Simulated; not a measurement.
Crystal: NaFeO2.

```xyz
4
Lattice="1.5090 0.8712 5.3371 -1.5090 0.8712 5.3371 0.0000 -1.7424 5.3371" Properties=species:S:1:pos:R:3 pbc="T T T"
Fe    0.0000    0.0000    8.0056
Na    0.0000    0.0000    0.0000
O     0.0000    0.0000    3.7604
O     0.0000    0.0000   12.2508
```

The cell is a database's computed one.

Base run:

| Property | Result |
| --- | --- |
| Program | unnamed code |
| Functional | LDA |
| Potentials or basis | built-in PAW |
| Cutoff | 420 eV (not typed: the program's choice for these potentials) |
| k mesh | 10 × 10 × 10 |
| Occupations | fermi-dirac, width 0.05 eV |
| Spin | collinear spin, ferromagnetic start |
| Starting moments | [3.0, 0.0, 0.0, 0.0] μB |

Its results: band gap on the k mesh none (metal or under the smearing width); pressure -9.2 GPa; net moment 4.30 μB per cell; site moments Fe +3.43; Na +0.01; O +0.26 μB; largest force 0.480 eV/Å.

Question: The run is repeated on the same cell with these changes: functional from LDA to PBE; occupations from fermi-dirac, width 0.05 eV to gaussian, width 0.012 eV. What comes out?

Answer: Band gap on the k mesh none (metal or under the smearing width); pressure 5.5 GPa; net moment 4.91 μB per cell; site moments Fe +3.79; Na +0.01; O +0.37 μB; largest force 0.188 eV/Å.

Caveats: a cell with one magnetic atom can't hold antiferromagnetic order, which such compounds often take; semilocal functionals often make such compounds metallic where correlation or magnetic order opens a gap, which also shifts bond lengths; the PAW data sets come from PBE, with cores solved anew for the run's functional, which leaves a small shift of forces and pressure (some runs).

Wall-clock times with 4 atoms in the input: PBE single point, 10 s; LDA band structure, 32 s. They ran on 2 threads of Intel Xeon Platinum 8259CL (Skylake/Cascade Lake). Launch command: `dft run input.yaml --threads 2 --pin off --max-ram 5632MiB --backend cpu --events-out ev --progress --plain --runs-dir out`. This isn't a like-for-like benchmark. The hosts were shared, and the program was a development build.
